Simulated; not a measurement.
# Te: other elements on the same sites

The structure type of Te is kept and its elements are changed: Te → Se. Wanted are volume, gap and formation energy of each.

Method: DFT PBEsol, scalar-relativistic, plane waves, PAW.

### 1 The starting structure

It takes space group P3_221 (No. 154, trigonal). The conventional cell has a = 4.447 Å, b = 4.447 Å, c = 5.915 Å, α = 90.00°, β = 90.00°, γ = 120.00°. Te (site symmetry 2) has 2 Te at 2.86 Å as nearest neighbours.

As a file:

```
CELL_PARAMETERS angstrom
4.44693 0.00000 0.00000
-2.22346 3.85115 0.00000
0.00000 0.00000 5.91492
ATOMIC_POSITIONS crystal
Te 0.26900 0.00000 0.16667
Te 0.00000 0.26900 0.83333
Te 0.73100 0.73100 0.50000
```

Source of the structure: the Crystallography Open Database.

### 2 Probe: one point at the start

Input file input.yaml:

```yaml
crystal:
  lattice:
    - [4.4469268669, 0.0, 0.0]
    - [-2.2234634334, 3.8511516355, 0.0]
    - [0.0, 0.0, 5.91492]
  atoms:
    - { symbol: Te, position: [0.269, 0.0, 0.1666666667] }
    - { symbol: Te, position: [0.0, 0.269, 0.8333333333] }
    - { symbol: Te, position: [0.731, 0.731, 0.5] }
basis:
  ecutwfc: 420
kpoints:
  mp_grid: { grid: [6, 6, 4] }
hamiltonian:
  xc: pbesol
scf:
  occupations: { method: gaussian, width: 0.1 }
output:
  forces: true
  stress: true
  eigenvalues: true
```

The program printed (excerpt; [...] marks lines left out):

```text
Warning: RAYON_NUM_THREADS=1 ignored (pool sized by the plan → 1); use --threads N
[...]
Pseudopotentials: kind: paw
Pseudopotential: Te, paw, valence charge 16, recommended cutoff 420 eV (normal), Te.paw
Functional definition: PBEsol
[...]
Crystal: 3 atoms, lattice volume = 101.298 Å³
Basis set: ecut = 420 eV, 1993 PW (Γ), exchange–correlation on 60×60×80 points (8 copies of the dense FFT grid, shifted against one another)
Bands: 29, of which v1, the nominal top of the filled ones, is band 24 counted from 1 (23 counted from 0)
Symmetry: 6 space group operations
Space group: P3221 (ITA 154), of the structure as read, at distance tolerance 4.7e-5 Å
k-points: 24 of 144 (time reversal used)
[...]
SCF iter   6: F=-20704.503156 eV  HF=-20704.503156 eV  |F-HF|=5.12e-8  |Δ(HF+E_count)|=   8.92e-7  Δρ=9.34e-6  dr2=7.09e-8  ethr=2.08e-10  ⟨swp⟩=7.9  Hψ=3888  notcnv=0
[...]
SCF converged after 6 iterations
Free energy (F): -20704.503156 eV
[...]
E sigma→0 (E₀):  -20704.502544 eV
Entropy (-TS):   -0.001224 eV (-0.408 meV/atom)
Fermi energy:    8.799320 eV
[...]
--- Forces (eV/Å), atoms counted from 1 ---
  atom   1  Te     0.11850127    -0.00000000    -0.00000000
  atom   2  Te    -0.05925063     0.10262511     0.00000000
  atom   3  Te    -0.05925063    -0.10262511    -0.00000000
[...]
--- Stress (GPa, compression-positive) ---
       -0.822483       0.000000       0.000000
        0.000000      -0.822483      -0.000000
        0.000000      -0.000000      -0.480779
  P = ⅓ Tr σ = -0.7086 GPa (-7.086 kbar)
--- Band table (eV; the first three rows and the last of 24) ---
[...]
```

It took 3.6 s on 1 thread of an x86-64 CPU, shared host; peak memory 0.38 GiB.

Read-out: pressure -0.7 GPa, largest force 0.12 eV/Å, gap on this mesh 0.15 eV. By this gap the next run takes a mesh of 9×9×6 and a smearing of 0.01 eV.

### 3 Relaxing cell and atoms

input.yaml: that of step 2 with these lines changed.

```diff
@@ -12,3 +12,3 @@
 kpoints:
-  mp_grid: { grid: [6, 6, 4] }
+  mp_grid: { grid: [9, 9, 6] }
 hamiltonian:
@@ -16,3 +16,3 @@
 scf:
-  occupations: { method: gaussian, width: 0.1 }
+  occupations: { method: gaussian, width: 0.01 }
 output:
@@ -21 +21,6 @@
   eigenvalues: true
+relax:
+  adjacent_minimum: "off"
+  f_tol: 0.005
+  max_steps: 80
+  cell: { stress_tol: 0.05 }
```

The program printed:

```text
Warning: RAYON_NUM_THREADS=1 ignored (pool sized by the plan → 1); use --threads N
Engine: dft, x86_64-unknown-linux-gnu
[... 3 set-up lines as earlier in the session ...]
  exchange = pbesol_x
  correlation = pbesol_c
Crystal: 3 atoms, lattice volume = 101.298 Å³
Basis set: ecut = 420 eV, 1993 PW (Γ), exchange–correlation on 60×60×80 points (8 copies of the dense FFT grid, shifted against one another)
Bands: 29, of which v1, the nominal top of the filled ones, is band 24 counted from 1 (23 counted from 0)
[... 2 set-up lines as earlier in the session ...]
k-points: 62 of 486 (time reversal used)
Non-local potential: Te, projectors of the file, l = 0: 2, l = 1: 2, l = 2: 2, l = 3: 2
PAW form: soft (Blöchl's): semilocal exchange-correlation on the pseudo side does not see the compensation charge
PAW frozen core: Te, regenerated for the run's functional, and the local potential with it (the file was generated under x = pbe(κ = 0.804, μ = 0.2195149727645171), c = pbe(β = 0.06672455060314922))
PAW one-centre angular grid: Te, 590 points (default); XC on 64 Gauss nodes
Initial density: superposition of atomic densities (neutral atoms: chi_scale 0, normalization atom), corrected by the library's trained network
Initial wavefunctions: pseudopotential atomic-orbital guess
Functional: x = pbesol(κ = 0.804, μ = 0.12345679012345678), c = pbesol(β = 0.046)
SCF iter   1: F=—  HF=-20704.511063 eV  |F-HF|=—  |Δ(HF+E_count)|=         —  Δρ=1.83e-3  dr2=2.72e-3  ethr=1.77e-3  ⟨swp⟩=7.9  Hψ=8476  notcnv=0
preconditioner: auto → Resta (q_TF=auto, 2.409 Å⁻¹)  ε∞=4.3  [insulator: Δε(μ)=0.152 eV  Ē_g=8.635 eV  σ=0.010 eV  W_gap=1.00  n_scr=22 (ndim 8)  ℏωp=15.7 eV  f_vac=0.026  D(μ)=0.00/eV (n_scr^D=0)  ε∞_Penn≈4.3]
SCF iter   2: F=—  HF=-20704.508164 eV  |F-HF|=—  |Δ(HF+E_count)|=   2.90e-3  Δρ=1.10e-3  dr2=9.69e-4  ethr=5.67e-6  ⟨swp⟩=2.5  Hψ=3207  notcnv=0  defer=62
SCF iter   3: F=—  HF=-20704.508386 eV  |F-HF|=—  |Δ(HF+E_count)|=   2.21e-4  Δρ=3.12e-4  dr2=1.01e-4  ethr=2.02e-6  ⟨swp⟩=2.0  Hψ=3472  notcnv=0  defer=62
SCF iter   4: F=—  HF=-20704.508350 eV  |F-HF|=—  |Δ(HF+E_count)|=   3.56e-5  Δρ=1.34e-4  dr2=2.77e-5  ethr=2.11e-7  ⟨swp⟩=2.0  Hψ=3222  notcnv=0  defer=62
SCF iter   5: F=—  HF=-20704.508377 eV  |F-HF|=—  |Δ(HF+E_count)|=   2.70e-5  Δρ=2.91e-5  dr2=1.25e-6  ethr=5.77e-8  ⟨swp⟩=2.0  Hψ=2188  notcnv=0  defer=62
SCF iter   6: F=-20704.508378 eV  HF=-20704.508378 eV  |F-HF|=4.76e-8  |Δ(HF+E_count)|=   9.37e-7  Δρ=9.23e-6  dr2=7.10e-8  ethr=2.08e-10  ⟨swp⟩=8.2  Hψ=8969  notcnv=0
SCF 1 converged in 6 iterations: F = -20704.508378 eV  dr2 = 7.10e-8
relax step   1: F+E_penalty+E_count = -20704.50837791 eV  Δ(F+E_penalty+E_count) = +0.000e0 eV  max|allowed force component| = 1.301e-1 eV/Å  Δτ_max = 0.0000 Å  P = -0.733 GPa  Ω = 101.298 Å³  (6 SCF iters, dr2 threshold 1.00e-7 eV, accepted)
Crystal: 3 atoms, lattice volume = 97.504 Å³
Basis set: ecut = 420 eV, 1921 PW (Γ), exchange–correlation on 60×60×80 points (8 copies of the dense FFT grid, shifted against one another)
Initial density: handed on by an earlier stage of this run
Initial wavefunctions: those handed on with the density
iter 1 solved again at ethr=2.44e-6 eV; its pass at ethr=3.10e-3 eV (dr2=1.17e-3 eV) is discarded
SCF iter   1: F=—  HF=-20704.529908 eV  |F-HF|=—  |Δ(HF+E_count)|=         —  Δρ=1.38e-3  dr2=1.16e-3  ethr=2.44e-6  ⟨swp⟩=2.8  Hψ=10605  notcnv=0
preconditioner: auto → Resta (q_TF=auto, 2.424 Å⁻¹)  ε∞=4.4  [insulator: Δε(μ)=0.115 eV  Ē_g=8.713 eV  σ=0.010 eV  W_gap=1.00  n_scr=22 (ndim 8)  ℏωp=16.0 eV  f_vac=0.013  D(μ)=0.00/eV (n_scr^D=0)  ε∞_Penn≈4.4]
SCF iter   2: F=—  HF=-20704.529763 eV  |F-HF|=—  |Δ(HF+E_count)|=   1.45e-4  Δρ=7.73e-4  dr2=3.91e-4  ethr=2.42e-6  ⟨swp⟩=1.0  Hψ=1798  notcnv=0
SCF iter   3: F=—  HF=-20704.529718 eV  |F-HF|=—  |Δ(HF+E_count)|=   4.47e-5  Δρ=7.54e-5  dr2=7.41e-6  ethr=8.14e-7  ⟨swp⟩=2.1  Hψ=2279  notcnv=0
SCF iter   4: F=—  HF=-20704.529725 eV  |F-HF|=—  |Δ(HF+E_count)|=   6.27e-6  Δρ=2.97e-5  dr2=1.23e-6  ethr=1.54e-8  ⟨swp⟩=2.5  Hψ=3360  notcnv=0
SCF iter   5: F=-20704.529725 eV  HF=-20704.529725 eV  |F-HF|=1.79e-8  |Δ(HF+E_count)|=   6.16e-7  Δρ=5.49e-6  dr2=3.74e-8  ethr=6.25e-10  ⟨swp⟩=6.4  Hψ=7426  notcnv=0
SCF 2 converged in 5 iterations: F = -20704.529725 eV  dr2 = 3.74e-8
relax step   2: F+E_penalty+E_count = -20704.52972527 eV  Δ(F+E_penalty+E_count) = -2.135e-2 eV  max|allowed force component| = 1.092e-1 eV/Å  Δτ_max = 0.0354 Å  P = +0.272 GPa  Ω = 97.504 Å³  energy of the carried Pulay correction = +6.940e-4 eV  (5 SCF iters, dr2 threshold 3.00e-7 eV, accepted)
Crystal: 3 atoms, lattice volume = 96.274 Å³
Basis set: ecut = 420 eV, 1873 PW (Γ), exchange–correlation on 60×60×80 points (8 copies of the dense FFT grid, shifted against one another)
iter 1 solved again at ethr=4.16e-6 eV; its pass at ethr=3.10e-3 eV (dr2=2.00e-3 eV) is discarded
SCF iter   1: F=—  HF=-20704.536876 eV  |F-HF|=—  |Δ(HF+E_count)|=         —  Δρ=1.71e-3  dr2=1.95e-3  ethr=4.16e-6  ⟨swp⟩=2.4  Hψ=11274  notcnv=0
preconditioner: auto → Resta (q_TF=auto, 2.429 Å⁻¹)  ε∞=4.4  [insulator: Δε(μ)=0.040 eV  Ē_g=8.682 eV  σ=0.010 eV  W_gap=0.99  n_scr=22 (ndim 8)  ℏωp=16.1 eV  f_vac=0.011  D(μ)=0.03/eV (n_scr^D=0)  ε∞_Penn≈4.4]
SCF iter   2: F=—  HF=-20704.536572 eV  |F-HF|=—  |Δ(HF+E_count)|=   3.04e-4  Δρ=9.47e-4  dr2=5.86e-4  ethr=4.07e-6  ⟨swp⟩=2.0  Hψ=1994  notcnv=0
SCF iter   3: F=—  HF=-20704.536482 eV  |F-HF|=—  |Δ(HF+E_count)|=   9.03e-5  Δρ=8.80e-5  dr2=6.32e-6  ethr=1.22e-6  ⟨swp⟩=2.0  Hψ=2350  notcnv=0
SCF iter   4: F=—  HF=-20704.536481 eV  |F-HF|=—  |Δ(HF+E_count)|=   3.62e-7  Δρ=2.96e-5  dr2=8.16e-7  ethr=1.32e-8  ⟨swp⟩=2.1  Hψ=3184  notcnv=0
SCF iter   5: F=-20704.536482 eV  HF=-20704.536482 eV  |F-HF|=4.69e-9  |Δ(HF+E_count)|=   2.17e-7  Δρ=4.51e-6  dr2=2.33e-8  ethr=6.25e-10  ⟨swp⟩=6.4  Hψ=7441  notcnv=0
SCF 3 converged in 5 iterations: F = -20704.536482 eV  dr2 = 2.33e-8
relax step   3: F+E_penalty+E_count = -20704.53648159 eV  Δ(F+E_penalty+E_count) = -6.756e-3 eV  max|allowed force component| = 5.039e-2 eV/Å  Δτ_max = 0.0424 Å  P = -0.147 GPa  Ω = 96.274 Å³  energy of the carried Pulay correction = +9.288e-4 eV  (5 SCF iters, dr2 threshold 3.00e-7 eV, accepted)
Crystal: 3 atoms, lattice volume = 96.052 Å³
iter 1 solved again at ethr=1.71e-7 eV; its pass at ethr=3.10e-3 eV (dr2=8.18e-5 eV) is discarded
SCF iter   1: F=—  HF=-20704.537734 eV  |F-HF|=—  |Δ(HF+E_count)|=         —  Δρ=3.59e-4  dr2=8.87e-5  ethr=1.71e-7  ⟨swp⟩=3.0  Hψ=10514  notcnv=0
preconditioner: auto → Resta (q_TF=auto, 2.430 Å⁻¹)  ε∞=4.4  [insulator: Δε(μ)=0.023 eV  Ē_g=8.703 eV  σ=0.010 eV  W_gap=0.89  n_scr=22 (ndim 8)  ℏωp=16.1 eV  f_vac=0.011  D(μ)=0.34/eV (n_scr^D=0)  ε∞_Penn≈4.4]
SCF iter   2: F=—  HF=-20704.537723 eV  |F-HF|=—  |Δ(HF+E_count)|=   1.08e-5  Δρ=2.02e-4  dr2=2.69e-5  ethr=1.71e-7  ⟨swp⟩=1.0  Hψ=1798  notcnv=0
SCF iter   3: F=—  HF=-20704.537720 eV  |F-HF|=—  |Δ(HF+E_count)|=   3.38e-6  Δρ=2.12e-5  dr2=3.27e-7  ethr=5.61e-8  ⟨swp⟩=2.1  Hψ=2147  notcnv=0
SCF iter   4: F=-20704.537720 eV  HF=-20704.537720 eV  |F-HF|=1.32e-8  |Δ(HF+E_count)|=   2.07e-8  Δρ=6.75e-6  dr2=3.66e-8  ethr=3.31e-10  ⟨swp⟩=6.2  Hψ=8321  notcnv=0
SCF 4 converged in 4 iterations: F = -20704.537720 eV  dr2 = 3.66e-8
relax step   4: F+E_penalty+E_count = -20704.53771983 eV  Δ(F+E_penalty+E_count) = -1.238e-3 eV  max|allowed force component| = 8.334e-3 eV/Å  Δτ_max = 0.0086 Å  P = +0.050 GPa  Ω = 96.052 Å³  energy of the carried Pulay correction = +9.718e-4 eV  (4 SCF iters, dr2 threshold 1.59e-7 eV, accepted)
Crystal: 3 atoms, lattice volume = 96.250 Å³
Basis set: ecut = 420 eV, 1897 PW (Γ), exchange–correlation on 60×60×80 points (8 copies of the dense FFT grid, shifted against one another)
iter 1 solved again at ethr=3.48e-8 eV; its pass at ethr=3.10e-3 eV (dr2=1.67e-5 eV) is discarded
SCF iter   1: F=—  HF=-20704.537791 eV  |F-HF|=—  |Δ(HF+E_count)|=         —  Δρ=1.60e-4  dr2=1.74e-5  ethr=3.48e-8  ⟨swp⟩=3.0  Hψ=10200  notcnv=0
preconditioner: auto → LDOS  [insulator: Δε(μ)=0.014 eV  Ē_g=8.699 eV  σ=0.010 eV  W_gap=0.66  n_scr=22 (ndim 8)  ℏωp=16.1 eV  f_vac=0.011  D(μ)=0.79/eV (n_scr^D=2)  ε∞_Penn≈4.4  β→1.0]
SCF iter   2: F=—  HF=-20704.537790 eV  |F-HF|=—  |Δ(HF+E_count)|=   8.75e-7  Δρ=4.28e-5  dr2=2.21e-6  ethr=3.48e-8  ⟨swp⟩=3.0  Hψ=3287  notcnv=0
SCF iter   3: F=—  HF=-20704.537790 eV  |F-HF|=—  |Δ(HF+E_count)|=   4.53e-7  Δρ=2.44e-5  dr2=8.31e-7  ethr=4.60e-9  ⟨swp⟩=2.0  Hψ=3287  notcnv=0
SCF iter   4: F=-20704.537789 eV  HF=-20704.537789 eV  |F-HF|=1.14e-8  |Δ(HF+E_count)|=   2.94e-7  Δρ=3.25e-6  dr2=1.60e-8  ethr=7.09e-11  ⟨swp⟩=4.8  Hψ=8538  notcnv=0
SCF 5 converged in 4 iterations: F = -20704.537789 eV  dr2 = 1.60e-8
relax step   5: F+E_penalty+E_count = -20704.53778929 eV  Δ(F+E_penalty+E_count) = -6.946e-5 eV  max|allowed force component| = 1.292e-3 eV/Å  Δτ_max = 0.0042 Å  P = -0.013 GPa  Ω = 96.250 Å³  energy of the carried Pulay correction = +9.336e-4 eV  (4 SCF iters, dr2 threshold 3.41e-8 eV, accepted)
Initial wavefunctions: pseudopotential atomic-orbital guess (no wavefunctions were taken with the density)
iter 1 solved again at ethr=2.01e-7 eV; its pass at ethr=3.10e-3 eV (dr2=9.63e-5 eV) is discarded
SCF iter   1: F=—  HF=-20704.536891 eV  |F-HF|=—  |Δ(HF+E_count)|=         —  Δρ=8.60e-5  dr2=4.97e-7  ethr=2.01e-7  ⟨swp⟩=3.2  Hψ=13075  notcnv=0
preconditioner: auto → LDOS  [insulator: Δε(μ)=0.014 eV  Ē_g=8.699 eV  σ=0.010 eV  W_gap=0.65  n_scr=22 (ndim 8)  ℏωp=16.1 eV  f_vac=0.011  D(μ)=0.81/eV (n_scr^D=2)  ε∞_Penn≈4.4  β→1.0]
SCF iter   2: F=—  HF=-20704.536916 eV  |F-HF|=—  |Δ(HF+E_count)|=   2.52e-5  Δρ=1.36e-5  dr2=1.39e-7  ethr=1.04e-9  ⟨swp⟩=2.0  Hψ=3287  notcnv=0
SCF iter   3: F=—  HF=-20704.536916 eV  |F-HF|=—  |Δ(HF+E_count)|=   1.24e-7  Δρ=4.37e-6  dr2=1.73e-8  ethr=2.89e-10  ⟨swp⟩=2.0  Hψ=3287  notcnv=0
SCF iter   4: F=—  HF=-20704.536916 eV  |F-HF|=—  |Δ(HF+E_count)|=   3.33e-9  Δρ=1.01e-6  dr2=9.66e-10  ethr=3.60e-11  ⟨swp⟩=2.0  Hψ=3287  notcnv=0
SCF iter   5: F=-20704.536916 eV  HF=-20704.536916 eV  |F-HF|=1.02e-10  |Δ(HF+E_count)|=  5.46e-11  Δρ=2.02e-7  dr2=1.47e-11  ethr=1.00e-12  ⟨swp⟩=5.7  Hψ=9462  notcnv=0
SCF 6 converged in 5 iterations: F = -20704.536916 eV  dr2 = 1.47e-11
relax step   6: F+E_penalty+E_count = -20704.53691632 eV  Δ(F+E_penalty+E_count) = +8.730e-4 eV  max|allowed force component| = 1.323e-3 eV/Å  Δτ_max = 0.0000 Å  P = -0.016 GPa  Ω = 96.250 Å³  stress off target by 2.17e-2 GPa  SCF on the basis re-selected at this cell (its energy is not comparable with the rows above)  (5 SCF iters)
basis re-selected at this cell: Δ(F+E_penalty+E_count) = +8.730e-4 eV, ΔP = -0.003 GPa vs the last step (what re-selecting the basis moved, of the pressure what is left beyond the Pulay correction that the steps carried, after the strain that the cell walked since its last selection, with what the two solves' SCF thresholds leave and, on support functions, any second-order correction that the steps lacked; it is no measure of the basis error at this ecutwfc). This SCF's stress stands 2.17e-2 GPa from its target on what of the cell is left free (relax.cell.stress_tol is 5.00e-2 GPa) and its largest allowed force component is 1.32e-3 eV/Å (relax.f_tol is 5.00e-3 eV/Å): within both
SCF converged after 5 iterations
Free energy (F): -20704.536916 eV
Harris-Foulkes:  -20704.536916 eV  (|F-HF|=1.02e-10)
Internal energy: -20704.536876 eV  (E = F + TS)
E sigma→0 (E₀):  -20704.536896 eV
Entropy (-TS):   -0.000041 eV (-0.014 meV/atom)
Fermi energy:    9.539841 eV
--- Per-component energies (eV) ---
  E_band       = -766.475515
  E_kinetic    = 542.050641
  E_local      = -3634.513126  (includes V_loc(G=0)·N_el)
  E_nonlocal   = -924.190131
  E_hartree    = 2350.763309
  E_xc         = -370.317271
  E_vxc        = -312.635148  (∫ρ·V_xc dr)
  E_paw        = -13752.873471  (= ΣΔE_a)
  E_vpaw       = -1138.713490  (= ΣTr[D̂ρ^β])
  E_aug_tail   = -0.000625  (compensation charges beyond the density's cutoff)
  E_ewald      = -4916.580647
  E_core_change = 1.124446  (= ΣΔE_core)
  E_smearing   = -0.000041  (= −TS)
  E_closure    = -0.000000  (closes the sum)
  Σ components = -20704.536916   (vs F -20704.536916, Δ=0.00e0)
--- Forces (eV/Å), atoms counted from 1 ---
  atom   1  Te     0.00132307    -0.00000000     0.00000000
  atom   2  Te    -0.00066153     0.00114581     0.00000000
  atom   3  Te    -0.00066153    -0.00114581    -0.00000000
  max |Σ_I F_I| component: 3.47e-18 eV/Å
--- Stress (GPa, compression-positive) ---
       -0.021723      -0.000000      -0.000000
       -0.000000      -0.021723      -0.000000
       -0.000000      -0.000000      -0.004344
  P = ⅓ Tr σ = -0.0159 GPa (-0.159 kbar)
--- Band table (eV; the first three rows and the last of 62) ---
  k-point 0: bands = ["-27.9008", "-27.9008", "-27.8576", "-27.8576", "-27.8571", "-27.7936", "-27.7417", "-27.7417", "-27.7411", "-27.7152", "-27.7088", "-27.7088", "-27.6863", "-27.6740", "-27.6740", "-4.3963", "-1.0078", "-1.0078", "6.5657", "6.9074", "6.9074", "7.7448", "7.7448", "8.3981", "10.5219", "10.5219", "11.1920", "14.3562", "14.3562"]
  k-point 1: bands = ["-27.9104", "-27.8885", "-27.8620", "-27.8579", "-27.8514", "-27.7991", "-27.7432", "-27.7414", "-27.7394", "-27.7147", "-27.7092", "-27.7091", "-27.6837", "-27.6777", "-27.6711", "-4.2947", "-1.9709", "-0.0010", "6.3758", "6.6093", "7.0499", "7.8588", "7.9982", "8.4417", "10.2927", "10.3335", "10.9002", "13.7876", "15.1521"]
  k-point 2: bands = ["-27.9163", "-27.8757", "-27.8648", "-27.8606", "-27.8424", "-27.8129", "-27.7437", "-27.7422", "-27.7374", "-27.7135", "-27.7102", "-27.7101", "-27.6806", "-27.6780", "-27.6705", "-3.9917", "-2.8126", "0.8784", "5.7394", "6.7210", "6.9759", "8.1069", "8.4255", "8.5629", "9.8962", "9.9667", "10.3024", "13.3490", "14.6988"]
  k-point 61: bands = ["-27.9165", "-27.8639", "-27.8639", "-27.8605", "-27.8258", "-27.8258", "-27.7453", "-27.7453", "-27.7327", "-27.7175", "-27.7085", "-27.7085", "-27.6918", "-27.6918", "-27.6568", "-2.2671", "-2.2671", "-1.0055", "4.0652", "4.1038", "4.1038", "8.6408", "9.5314", "9.5314", "9.5450", "10.4698", "10.4698", "15.5219", "15.8369"]
--- Relaxed structure (5 steps of the walk, 5 accepted, 1 SCFs on fresh bases) ---
  F+E_penalty+E_count = -20704.53691632 eV   max|allowed force component| = 1.323e-3 eV/Å   (the final SCF, on the basis selected at the relaxed cell)
  cell:  # Å, volume = 96.2495 Å³
    - [4.321181451413482, -2.8051257594536154e-11, 2.458496553512732e-18]
    - [-2.160590725682448, 3.7422529113002123, -7.544187286928778e-18]
    - [3.270080860172533e-18, -9.699010214446554e-18, 5.952001816351162]
  atoms:
    - { symbol: Te, position: [0.28360831345871135, -6.30609308786719e-21, 0.16666666666666666] }
    - { symbol: Te, position: [4.492685862516177e-19, 0.2836083134587113, 0.8333333333333334] }
    - { symbol: Te, position: [0.7163916865412887, 0.7163916865412886, 0.49999999999999994] }
```

Wall time 57 s (1 thread of an x86-64 CPU, shared host); peak memory 0.49 GiB.

The steps of the relaxation:

| step | E - E(step 1) (eV/cell) | largest force component (eV/Å) | pressure (GPa) | volume (Å³) |
| --- | --- | --- | --- | --- |
| 1 | 0.0000 | 0.1301 | -0.73 | 101.30 |
| 2 | -0.0213 | 0.1092 | 0.27 | 97.50 |
| 3 | -0.0281 | 0.0504 | -0.15 | 96.27 |
| 4 | -0.0293 | 0.0083 | 0.05 | 96.05 |
| 5 | -0.0294 | 0.0013 | -0.01 | 96.25 |
| 6 | -0.0285 | 0.0013 | -0.02 | 96.25 |

Step 1 is the start. Step 6 repeats the geometry before it on a plane-wave basis chosen anew for that cell, so its energy need not be comparable with the rows above.

|  | before | after | change |
| --- | --- | --- | --- |
| a (Å) | 4.447 | 4.321 | -2.8 % |
| b (Å) | 4.447 | 4.321 | -2.8 % |
| c (Å) | 5.915 | 5.952 | +0.6 % |
| volume (Å³/atom) | 33.77 | 32.08 | -5.0 % |
| shortest distance (Å) | 2.860 | 2.906 | +1.6 % |
| space group (0.01 Å) | P3_221 | P3_221 | same |

The run keeps the 6 symmetry operations of the start, so it could not have lowered the symmetry.

### 4 Second relaxation, mesh chosen anew

Input file input.yaml:

```yaml
crystal:
  lattice:
    - [4.3211814514, 0.0, 0.0]
    - [-2.1605907257, 3.7422529113, 0.0]
    - [0.0, 0.0, 5.9520018164]
  atoms:
    - { symbol: Te, position: [0.2836083135, 0.0, 0.1666666667] }
    - { symbol: Te, position: [0.0, 0.2836083135, 0.8333333333] }
    - { symbol: Te, position: [0.7163916865, 0.7163916865, 0.5] }
basis:
  ecutwfc: 420
kpoints:
  mp_grid: { grid: [12, 12, 8] }
hamiltonian:
  xc: pbesol
scf:
  occupations: { method: gaussian, width: 0.1 }
output:
  forces: true
  stress: true
  eigenvalues: true
relax:
  adjacent_minimum: "off"
  f_tol: 0.005
  max_steps: 80
  cell: { stress_tol: 0.05 }
```

The program printed (excerpt; [...] marks lines left out):

```text
Warning: RAYON_NUM_THREADS=1 ignored (pool sized by the plan → 1); use --threads N
[...]
[... 3 set-up lines as earlier in the session ...]
[...]
Crystal: 3 atoms, lattice volume = 96.250 Å³
Basis set: ecut = 420 eV, 1897 PW (Γ), exchange–correlation on 60×60×80 points (8 copies of the dense FFT grid, shifted against one another)
[...]
  F+E_penalty+E_count = -20704.53849262 eV   max|allowed force component| = 4.819e-3 eV/Å   (the final SCF, on the basis selected at the relaxed cell)
  cell:  # Å, volume = 96.2495 Å³
    - [4.3211814514147155, 0.0, 0.0]
    - [-2.1605907257073578, 3.742252911287256, 0.0]
    - [0.0, 0.0, 5.9520018164]
  atoms:
    - { symbol: Te, position: [0.2836083135, 0.0, 0.16666666666666669] }
    - { symbol: Te, position: [0.0, 0.2836083135, 0.8333333333333333] }
    - { symbol: Te, position: [0.7163916865, 0.7163916865, 0.49999999999999994] }
```

It took 43 s on 1 thread of an x86-64 CPU, shared host; peak memory 0.6 GiB.

The steps of the relaxation:

| step | E - E(step 1) (eV/cell) | largest force component (eV/Å) | pressure (GPa) | volume (Å³) |
| --- | --- | --- | --- | --- |
| 1 | 0.0000 | 0.0048 | -0.02 | 96.25 |
| 2 | 0.0000 | 0.0048 | -0.02 | 96.25 |

Step 1 is the start. Step 2 repeats the geometry before it on a plane-wave basis chosen anew for that cell, so its energy need not be comparable with the rows above.

|  | before | after | change |
| --- | --- | --- | --- |
| a (Å) | 4.321 | 4.321 | 0.0 % |
| b (Å) | 4.321 | 4.321 | 0.0 % |
| c (Å) | 5.952 | 5.952 | 0.0 % |
| volume (Å³/atom) | 32.08 | 32.08 | 0.0 % |
| shortest distance (Å) | 2.906 | 2.906 | 0.0 % |
| space group (0.01 Å) | P3_221 | P3_221 | same |

Forces and stress were held to the start's 6 operations: a distortion of lower symmetry was not tested.

### 5 Te → Se: the starting cell

The start of Se: fractional positions of relaxed Te, cell scaled by 0.911, a guess from tabulated radii.

(Continued in part 2 of 3.)
